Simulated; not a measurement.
Relaxation: Cs2PbCl6

The command:

```bash
dft run input.yaml --threads 2 --pin off --max-ram 3584MiB --backend cpu --events-out ev --progress --plain --runs-dir out
```

Input:

```yaml
crystal:
  lattice:
    - [0.0, 5.245917, 5.245917]
    - [5.245917, 0.0, 5.245917]
    - [5.245917, 5.245917, 0.0]
  atoms:
    - { symbol: Pb, position: [0.0, 0.0, 0.0] }
    - { symbol: Cs, position: [0.25, 0.25, 0.25] }
    - { symbol: Cs, position: [0.75, 0.75, 0.75] }
    - { symbol: Cl, position: [0.76, 0.24, 0.24] }
    - { symbol: Cl, position: [0.24, 0.76, 0.24] }
    - { symbol: Cl, position: [0.24, 0.76, 0.76] }
    - { symbol: Cl, position: [0.76, 0.24, 0.76] }
    - { symbol: Cl, position: [0.24, 0.24, 0.76] }
    - { symbol: Cl, position: [0.76, 0.76, 0.24] }
  symmetry: { tolerance: 0.0003 }
kpoints:
  mp_grid: { grid: [4, 4, 4], shift: [0, 0, 0] }
magnetization:
  spin_polarized: false
scf:
  occupations: { method: fermi_dirac, width: 0.1324 }
  lower_state_search: "off"
hamiltonian:
  pseudopotentials: { kind: paw }
  xc: pbesol
basis:
  ecutwfc: 420
  fft_grid_basis: typed
relax:
  max_steps: 80
  cell: { p_target: 0.0 }
output:
  forces: true
  stress: true
  eigenvalues: true
  bader: true
  populations: true
  elf: true
  write_potential: true
  volumetric_format: npy
  dos:
    e_range: [-12, 8]
    de: 0.05
    projected: { site_lists: { Cl: [Cl], Cs: [Cs], Pb: [Pb] } }
  write_density: true
checkpoint:
  read: saved_state
```

Origin of the cell: a database entry, scaled a little.

The saved state is a converged single point of the same cell.

Excerpt of the output:

```
SCF iter   1: F=—  HF=-29303.524205 eV  Δρ=2.34e-4  dr2=1.48e-4
SCF iter   2: F=—  HF=-29303.524470 eV  Δρ=1.16e-4  dr2=3.94e-5
SCF iter   3: F=—  HF=-29303.524565 eV  Δρ=3.12e-5  dr2=5.27e-6
SCF iter   4: F=—  HF=-29303.524587 eV  Δρ=8.24e-6  dr2=3.38e-7
SCF iter   5: F=-29303.524588 eV  HF=-29303.524588 eV  Δρ=2.41e-6  dr2=1.92e-8
relax step   1: F+E_penalty+E_count = -29303.524588 eV  Δ(F+E_penalty+E_count) = +0.000e0 eV  max|allowed force component| = 2.315e-1 eV/Å  Δτ_max = 0.0000 Å  P = +0.424 GPa  Ω = 288.732 Å³ […]
relax step   2: F+E_penalty+E_count = -29303.541823 eV  Δ(F+E_penalty+E_count) = -1.724e-2 eV  max|allowed force component| = 6.882e-2 eV/Å  Δτ_max = 0.0391 Å  P = -0.275 GPa  Ω = 286.356 Å³ […]
relax step   3: F+E_penalty+E_count = -29303.543986 eV  Δ(F+E_penalty+E_count) = -2.163e-3 eV  max|allowed force component| = 8.222e-3 eV/Å  Δτ_max = 0.0040 Å  P = -0.077 GPa  Ω = 285.257 Å³ […]
relax step   4: F+E_penalty+E_count = -29303.544292 eV  Δ(F+E_penalty+E_count) = -3.058e-4 eV  max|allowed force component| = 1.977e-3 eV/Å  Δτ_max = 0.0022 Å  P = -0.005 GPa  Ω = 284.016 Å³ […]
relax step   5: F+E_penalty+E_count = -29303.544196 eV  Δ(F+E_penalty+E_count) = +9.559e-5 eV  max|allowed force component| = 1.984e-3 eV/Å  Δτ_max = 0.0000 Å  P = -0.005 GPa  Ω = 284.016 Å³  stress off target by 5.18e-3 GPa […]
SCF 5 converged in 5 iterations: F = -29303.544196 eV  dr2 = 3.13e-11
basis re-selected at this cell: Δ(F+E_penalty+E_count) = +9.559e-5 eV, ΔP = -0.000 GPa vs the last step (what re-selecting the basis moved, of the pressure what is left beyond the Pulay corre […]
SCF converged after 5 iterations
Free energy (F): -29303.544196 eV
Harris-Foulkes:  -29303.544196 eV  (|F-HF|=3.27e-11)
Internal energy: -29303.540195 eV  (E = F + TS)
E sigma→0 (E₀):  -29303.542195 eV
Entropy (-TS):   -0.004002 eV (-0.445 meV/atom)
Fermi energy:    3.076035 eV
--- Per-component energies (eV) ---
  E_band       = -338.675668
  E_kinetic    = 1539.234530
  E_local      = -3784.701323  (includes V_loc(G=0)·N_el)
  E_nonlocal   = 592.242143
  E_hartree    = 1399.972144
  E_xc         = -1196.146416
  E_vxc        = -1108.428412  (∫ρ·V_xc dr)
  E_paw        = -24082.483251  (= ΣΔE_a)
  E_vpaw       = -376.967473  (= ΣTr[D̂ρ^β])
  E_aug_tail   = 0.000615  (compensation charges beyond the density's cutoff)
  E_ewald      = -3772.479666
  E_core_change = 0.821029  (= ΣΔE_core)
  E_smearing   = -0.004002  (= −TS)
  Σ components = -29303.544196   (vs F -29303.544196, Δ=0.00e0)
--- Forces (eV/Å), atoms counted from 1 ---
  atom   1  Pb    -0.000000     0.000000     0.000000
  atom   2  Cs     0.000000     0.000000     0.000000
  atom   3  Cs    -0.000000    -0.000000    -0.000000
  atom   4  Cl     0.001984    -0.000000    -0.000000
  atom   5  Cl    -0.000000     0.001984    -0.000000
  atom   6  Cl    -0.001984     0.000000     0.000000
  atom   7  Cl     0.000000    -0.001984     0.000000
  atom   8  Cl    -0.000000    -0.000000     0.001984
  atom   9  Cl     0.000000     0.000000    -0.001984
  max |Σ_I F_I| component: 3.90e-18 eV/Å
--- Stress (GPa, compression-positive) ---
       -0.005175      -0.000000      -0.000000
        0.000000      -0.005175       0.000000
       -0.000000      -0.000000      -0.005175
  P = ⅓ Tr σ = -0.0052 GPa (-0.052 kbar)
--- Relaxed structure (4 steps of the walk, 4 accepted, 1 SCFs on fresh bases) ---
  F+E_penalty+E_count = -29303.544196 eV   max|allowed force component| = 1.984e-3 eV/Å   (the final SCF, on the basis selected at the relaxed cell)
  cell:  # Å, volume = 284.0158 Å³
    - [0.0, 5.217200, 5.217200]
    - [5.217200, 0.0, 5.217200]
    - [5.217200, 5.217200, 0.0]
  atoms:
    - { symbol: Pb, position: [0.0, 1.515e-19, 0.0] }
    - { symbol: Cs, position: [0.25, 0.25, 0.25] }
    - { symbol: Cs, position: [0.75, 0.75, 0.75] }
    - { symbol: Cl, position: [0.756446, 0.243554, 0.243554] }
    - { symbol: Cl, position: [0.243554, 0.756446, 0.243554] }
    - { symbol: Cl, position: [0.243554, 0.756446, 0.756446] }
    - { symbol: Cl, position: [0.756446, 0.243554, 0.756446] }
    - { symbol: Cl, position: [0.243554, 0.243554, 0.756446] }
    - { symbol: Cl, position: [0.756446, 0.756446, 0.243554] }
--- Löwdin populations: 9 sites ---
  site symbol       q [e]
     0     Pb     12.9847
     1     Cs      8.2217
     2     Cs      8.2217
     3     Cl      7.3760
     4     Cl      7.3760
     5     Cl      7.3760
     6     Cl      7.3760
     7     Cl      7.3760
     8     Cl      7.3760
  spilling = 0.004273 (of n_electrons = 74.000000)
--- Bader charges: 9 sites ---
  site symbol  charge [e]  shift [e]
     0     Pb      1.5966     0.0007
     1     Cs      0.8654     0.0000
     2     Cs      0.8654     0.0000
     3     Cl     -0.5546     0.0001
     4     Cl     -0.5546     0.0001
     5     Cl     -0.5546     0.0001
     6     Cl     -0.5546     0.0001
     7     Cl     -0.5546     0.0001
     8     Cl     -0.5546     0.0001
  estimated error of the sums over rays = 4.0e-4 e
```

Before:

Space group Fm-3m (No. 225); the run's cell has a = 7.419 Å, b = 7.419 Å, c = 7.419 Å, α = 60.00°, β = 60.00°, γ = 60.00°. Shortest distances: Cl–Pb 2.52 Å, Cl–Cl 3.56 Å.

The relaxed structure.

Space group Fm-3m (No. 225); the run's cell has a = 7.378 Å, b = 7.378 Å, c = 7.378 Å, α = 60.00°, β = 60.00°, γ = 60.00°. Shortest distances: Cl–Pb 2.54 Å, Cl–Cl 3.59 Å.

```
Free energy lowered by                                                                 : 2.2 meV/atom
Volume change                                                                          : -1.63 %
Final pressure                                                                         : -0.01 GPa
Relaxation steps listed                                                                : 5
Formation energy (elements under the same functional, gases as molecules, uncorrected) : -1.416 eV/atom
```

Caveats: no spin-orbit coupling, though heavy elements are present; the relaxation held the start's symmetry, so the end may be a saddle point.

Time: 38 s on 2 threads of Intel(R) Xeon(R) Platinum 8488C (Sapphire Rapids), with other jobs on the host, peak memory 0.69 GiB, from a saved density.
